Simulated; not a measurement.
# A series in volume per atom on CdAg

All results are calculated. Periodic Kohn-Sham DFT of a crystal at fixed atoms; pressure and stress are positive in compression; the energy is the free energy less that of spherical unpolarised free atoms; site moments are those in the method's own spheres, positive along +z.

Cell of the first row (space group Pm-3m, No. 221):
```
CELL_PARAMETERS angstrom
3.26260 0.00000 0.00000
0.00000 3.26260 0.00000
0.00000 0.00000 3.26260
ATOMIC_POSITIONS crystal
Cd 0.50000 0.50000 0.50000
Ag 0.00000 0.00000 0.00000
```

Settings of every row: method all-electron LAPW; functional PBE; relativity scalar; k mesh 12x12x12; filling fermi-dirac; smearing width 0.05 eV; basis error target 0.25 meV/atom; nucleus gaussian.

Atom start moment: 0 on all atoms.

```
row  volume per atom (Å³)  pressure (GPa)  energy less free atoms (eV/atom)
  1                17.364          11.533                            -1.729
  2                18.094           6.513                           -1.7696
  3                18.463               ?                                 ?
  4                18.832           2.557                           -1.7901
  5                19.571          -0.509                           -1.7945
```

Question: what pressure and energy less free atoms should row 3 give?

Worked fit of pressure. Take u = (V_r/V)^(2/3) − 1 with V_r = 18.463 Å³ an atom, which is twice the finite (Eulerian) strain; such expansions in the strain, on which the Birch-Murnaghan equation of state is built, carry the rest volume and the bulk modulus. The shown rows have u = 0.04176, 0.01355, -0.01311, -0.03811. Least squares give pressure = 4.4096 + 148.8 × u + 520.06 × u² GPa; a straight line predicts inner rows, each left out in turn, worse (root mean square 0.53 against 0.019 GPa). The rows lie off it by 0.003, -0.008, 0.009, -0.003 (root mean square 0.0064 GPa). The pressure vanishes at u = -0.0336, or V = 19.43 Å³ an atom, and there the bulk modulus at fixed shape and fractions is B = −V dP/dV = (2/3)(1 + u) dP/du = 73.4 GPa. The withheld row has u = 0, so the fit gives 4.4096 + 148.8 × (0) + 520.06 × (0)² = 4.410 GPa.

The calculation gave 4.41 GPa. The fit meets it to the printed digit.

Worked fit of energy less free atoms. Take u = (V_r/V)^(2/3) − 1 with V_r = 18.463 Å³ an atom, which is twice the finite (Eulerian) strain; such expansions in the strain, on which the Birch-Murnaghan equation of state is built, carry the rest volume and the bulk modulus. The shown rows have u = 0.04176, 0.01355, -0.01311, -0.03811. Least squares give energy less free atoms = −1.78214 + 0.7754 × u + 11.873 × u² eV/atom; a straight line predicts inner rows, each left out in turn, worse (root mean square 0.012 against 0.00035 eV/atom). The rows lie off it by 0.0001, -0.0001, 0.0002, -0.0001. Its lowest point lies at u = -0.0327, or V = 19.41 Å³ an atom, and the curvature there gives the bulk modulus at fixed shape and fractions, B = (4/9)(1 + u)² E″(u)/V = 81.5 GPa. The withheld row has u = 0, so the fit gives −1.78214 + 0.7754 × (0) + 11.873 × (0)² = -1.7821 eV/atom.

The calculation gave -1.7821 eV/atom. The fit meets it to the printed digit.

Run times: 5 timed runs behind this (inputs of 2 atoms) took 28 to 44 s of wall time each (median 35 s), on one thread (processor not recorded). The program was a development build.
